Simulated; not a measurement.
Band structure of La3In

```xyz
4
Lattice="5.0854 0.0000 0.0000 0.0000 5.0854 0.0000 0.0000 0.0000 5.0854" Properties=species:S:1:pos:R:3 pbc="T T T"
La    0.0000    2.5427    2.5427
La    2.5427    0.0000    2.5427
La    2.5427    2.5427    0.0000
In    0.0000    0.0000    0.0000
```

Atom numbers follow the list: La1, La2, La3, In4.

The cell is COD entry 1538828, as deposited and not checked against the literature; nothing was relaxed.

Spin–orbit coupling is left out, though it moves levels of the heavy atoms by tenths of an eV or more.

Level of theory: DFT, PBE, all-electron LAPW, scalar-relativistic.

The runs use a Γ-centred 7×7×7 k mesh, Fermi–Dirac smearing of 0.05 eV, basis error target 1 meV/atom, no spin polarisation.

Points in fractions of the reciprocal vectors of this cell: Γ (0, 0, 0), X (0, 0.5, 0), M (0.5, 0.5, 0), R (0.5, 0.5, 0.5). The path runs Γ–X–M–Γ–R–X–R–M. Energies are in eV from the Fermi level; (×n) counts levels within 4 meV of each other, which need not be degenerate by symmetry.

**Question.** List the levels at R between -14 and 1.5 eV.

**Answer.** -13.75 (×3), -13.73 (×2), -5.31, -1.10 (×3), 0.26 (×3), 1.22, 1.39 (×3), 1.49 (×3).

**Question.** List the levels at Γ between -14 and 1.5 eV.

**Answer.** -13.75 (×3), -13.74 (×2), -5.82, -2.62, -0.88 (×2), -0.84 (×3), 0.79 (×3), 1.41.

**Question.** List the levels at X between -14 and 1.5 eV.

**Answer.** -13.75, -13.73, -13.72 (×3), -4.76, -2.49, -1.23, -0.72 (×2), -0.55, 0.60, 1.01, 1.09, 1.17 (×2), 1.32.

**Question.** What is the band gap?

**Answer.** none: bands cross the Fermi level, a metal.

Timing: the run behind this (4 atoms in its input) took 66 s (wall time) on one thread of Arm Neoverse V1, with a peak memory of 0.4 GiB. The command was `dft run input.yaml --threads 1 --pin off --max-ram 4096MiB --backend cpu --events-out ev --progress --plain --runs-dir out`. The host was shared with other jobs. The program was a development build.
